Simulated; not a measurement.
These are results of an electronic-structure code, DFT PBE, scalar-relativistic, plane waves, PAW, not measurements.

Plane waves to 420 eV, a k mesh through Γ of 15×15×4 on the computed 4-atom cell and Gaussian smearing (0.10 eV); no spin polarisation.

```
Zr Br
1.0
     3.62438    0.00000    0.00000
    -1.81219    3.13880    0.00000
     0.00000    0.00000   10.18075
Zr Br
2 2
Direct
  0.66667 0.33333 0.63144
  0.33333 0.66667 0.36856
  0.66667 0.33333 0.17961
  0.33333 0.66667 0.82039
```

Question: Is this geometry at equilibrium? Which atom feels the largest force?

Answer: It isn't. Atom 1 (Zr) feels (0.00, 0.00, -0.81) eV/Å, 0.805 eV/Å in size, and symmetry-related atoms feel the same size.

Question: Give all forces and the stress.

Answer:
```
atom Fx Fy Fz
 Zr1  0.000  0.000  -0.805
 Zr2  0.000  0.000   0.805
 Br3  0.000  0.000   0.365
 Br4  0.000  0.000  -0.365
```
Stress (GPa, compression positive):
```
-6.80  0.00  0.00
 0.00 -6.80  0.00
 0.00  0.00 -5.75
```

The cell holds layers, and where no dispersion correction was added their binding is poorly described.

Time and hardware: the PBE single point behind this (4 atoms in its input) needed 25 s of wall time on one thread (processor not recorded). The command was `dft run input.yaml --threads 1 --pin off --max-ram 1331MiB --backend cpu --events-out ev --progress --plain --runs-dir out`. The program was a development build.
